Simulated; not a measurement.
Crystal: SnSeS.

```
Sn Se S
1.0
     3.76020    0.00000    0.00000
    -1.88010    3.25643    0.00000
     0.00000    0.00000    6.36403
Sn Se S
1 1 1
Direct
  0.32492 0.64884 0.00500
  0.00258 0.00641 0.75804
  0.65970 0.32784 0.23482
```

The cell comes from a database or a generator and needn't be the stable form of this composition.

The cell isn't the ideal one: atoms moved at random, drawn with an rms of 0.05 Å.

Below is the output of the program for this cell. Logs are shortened: lines on timing, memory, paths and dates and some standing lists are left out, and cuts for length are marked.

```text
Warning: RAYON_NUM_THREADS=2 ignored (pool sized by the plan → 2); use --threads N
Sn: projections on atomic orbitals take those of the free atom 1s2 2s2 2p6 3s2 3p6 3d10 4s2 4p6 4d10 5s2 5p2, of charge +0.00 (hamiltonian.pseudopotentials.projection_atoms)
Se: projections on atomic orbitals take those of the free atom 1s2 2s2 2p6 3s2 3p6 3d10 4s2 4p4, of charge +0.00 (hamiltonian.pseudopotentials.projection_atoms)
S: projections on atomic orbitals take those of the free atom 1s2 2s2 2p6 3s2 3p4, of charge +0.00 (hamiltonian.pseudopotentials.projection_atoms)
LAPW: plane waves up to 8.524 Å⁻¹, error target 1.0e-3 eV per atom; small_component_spin mean_spin; S in spheres of 1.231 Å, 14 of its electrons in bands, Dirac shells []; Se in spheres of 1.259 Å, 24 of its electrons in bands, Dirac shells []; Sn in spheres of 1.358 Å, 22 of its electrons in bands, Dirac shells [] (how accurate: hamiltonian.pseudopotentials.lapw.basis_error, Limitations)
Engine: dft, aarch64-unknown-linux-gnu
Pseudopotentials: kind: all_electron
Pseudopotential: Sn, LAPW, valence charge 22, lapw/all_electron/scalar/gaussian/Sn, Koelling and Harmon's equation, gaussian nucleus
Pseudopotential: Se, LAPW, valence charge 24, lapw/all_electron/scalar/gaussian/Se, Koelling and Harmon's equation, gaussian nucleus
Pseudopotential: S, LAPW, valence charge 14, lapw/all_electron/scalar/gaussian/S, Koelling and Harmon's equation, gaussian nucleus
Functional definition: PBEsol
  exchange = pbesol_x
  correlation = pbesol_c
Crystal: 3 atoms, lattice volume = 77.926 Å³
Basis set: ecut = 276.8202739732184 eV, 785 PW (Γ), exchange–correlation at level 2
Bands: 36, of which v1, the nominal top of the filled ones, is band 30 counted from 1 (29 counted from 0)
Symmetry: 1 space group operations
Space group: P1 (ITA 1), of the structure as read, at distance tolerance 4.3e-5 Å
k-points: 132 of 256 (time reversal used)
Non-local potential: Sn, projectors of the file, none
[... 24 lines left out ...]
Entropy (-TS):   -0.000008 eV (-0.003 meV/atom)
Fermi energy:    8.253671 eV
--- Per-component energies (eV) ---
  E_band       = -3651.123334
  E_kinetic    = 255221.424156
  E_xc         = -7452.959321
  E_electrostatic = -492710.903032  (all electrons and nuclei)
  E_smearing   = -0.000008  (= −TS)
  E_closure    = 0.000000  (closes the sum)
  E_atoms      = -244928.928198  (free atoms, spherical and without spin; not in F)
  Σ components = -244942.438205   (vs F -244942.438205, Δ=0.00e0)
  Basis errors (estimates in eV, not in F): energy 3.4e-4 per atom: plane waves 3.0e-4 (1.7e-4 summed), levels above the bands 4.0e-72, relativity 3.3e-8, radial functions 4.3e-5, core shells 1.1e-7; eigenvalues (radial functions only) 1.0e-6; not estimated: angular momenta, meshes, grids; target (lapw.basis_error) 1.0e-3; muffin-tin radii S 1.231 Å, Se 1.259 Å, Sn 1.358 Å
--- Forces (eV/Å), atoms counted from 1 ---
  atom   1  Sn    -0.05947656     0.37228079     0.31905815
  atom   2  Se     0.00083681    -0.30384087    -0.23901799
  atom   3  S      0.05863937    -0.06843774    -0.08005061
  max |Σ_I F_I| component: 1.05e-5 eV/Å
--- Stress (GPa, compression-positive) ---
       -1.141454       0.002036       0.161393
        0.002036      -0.629219       0.731331
        0.161393       0.731331       0.100361
  P = ⅓ Tr σ = -0.5568 GPa (-5.568 kbar)
--- Band table (eV; the first three rows and the last of 132) ---
  k-point 0: bands = ["-198.7490", "-196.5136", "-141.5921", "-141.5869", "-141.5353", "-138.4340", "-138.4161", "-138.3918", "-121.0593", "-76.9030", "-76.8996", "-76.8966", "-38.8700", "-38.8668", "-38.8495", "-38.8353", "-38.8305", "-13.2779", "-13.2735", "-13.2381", "-13.2199", "-13.2193", "-5.9417", "-4.1946", "2.0513", "6.8568", "6.9567", "7.4421", "7.5804", "7.7579", "9.0608", "10.9476", "12.5485", "12.6995", "15.7168", "16.7784"]
  k-point 1: bands = ["-198.7490", "-196.5136", "-141.5921", "-141.5869", "-141.5353", "-138.4340", "-138.4161", "-138.3918", "-121.0593", "-76.9030", "-76.8996", "-76.8966", "-38.8700", "-38.8668", "-38.8495", "-38.8353", "-38.8305", "-13.2779", "-13.2735", "-13.2381", "-13.2199", "-13.2193", "-5.8975", "-4.2912", "2.3373", "6.6414", "6.8509", "6.9440", "7.5925", "7.7786", "9.6871", "10.9560", "12.4754", "12.6213", "15.9264", "16.5850"]
  k-point 2: bands = ["-198.7490", "-196.5136", "-141.5921", "-141.5869", "-141.5353", "-138.4340", "-138.4161", "-138.3918", "-121.0593", "-76.9030", "-76.8996", "-76.8966", "-38.8700", "-38.8668", "-38.8495", "-38.8353", "-38.8305", "-13.2779", "-13.2735", "-13.2380", "-13.2199", "-13.2193", "-5.8488", "-4.3903", "2.6804", "5.9840", "6.8442", "6.9323", "7.6192", "7.7992", "10.1058", "10.9539", "12.4049", "12.5463", "16.1080", "16.4312"]
  k-point 131: bands = ["-198.7490", "-196.5136", "-141.5921", "-141.5869", "-141.5353", "-138.4340", "-138.4161", "-138.3918", "-121.0593", "-76.9032", "-76.8998", "-76.8966", "-38.8696", "-38.8666", "-38.8496", "-38.8355", "-38.8301", "-13.3374", "-13.2536", "-13.2473", "-13.1949", "-13.1914", "-4.2093", "-3.7049", "0.6616", "3.0842", "5.3404", "5.7508", "7.0328", "7.2207", "8.6981", "12.0641", "12.8689", "13.6245", "14.1393", "17.7161"]
--- Löwdin populations: 3 sites ---
  site symbol       q [e]
     0     Sn     49.3589
     1     Se     34.2011
     2      S     16.3086
  spilling = 0.001315 (of n_electrons = 100.000000)
```

Question: Write the input and the command behind it.

Answer: Single point with PBEsol, no spin polarisation. The files as run (others can give the same):

input.yaml
```yaml
crystal:
  lattice:
    - [3.76020271, 0.0, 0.0]
    - [-1.880101355, 3.2564310702, 0.0]
    - [0.0, 0.0, 6.36402501]
  atoms:
    - { symbol: Sn, position: [0.324922, 0.648838, 0.004995] }
    - { symbol: Se, position: [0.002577, 0.006415, 0.758038] }
    - { symbol: S, position: [0.659695, 0.32784, 0.234817] }
kpoints:
  mp_grid: { grid: [8, 8, 4] }
scf:
  occupations: { method: fermi_dirac, width: 0.05 }
hamiltonian:
  xc: pbesol
  pseudopotentials: { kind: all_electron, lapw: { basis_error: 0.001 } }
output:
  forces: true
  stress: true
  eigenvalues: true
  populations: true
```

Potentials or basis: all-electron LAPW, scalar-relativistic.
Run with:
```bash
$ dft run input.yaml --threads 2 --pin off --max-ram 8192MiB --backend cpu --events-out ev --progress --plain --runs-dir out
```

Caveat: spin-orbit coupling is left out, which moves the levels of the heavy elements.

Timing: the PBEsol single point behind this (3 atoms in its input) took 82 s (wall time) on 2 threads of Arm Neoverse V1, with a peak memory of 0.82 GiB. The host was shared, so the time is rough. The program was a development build.
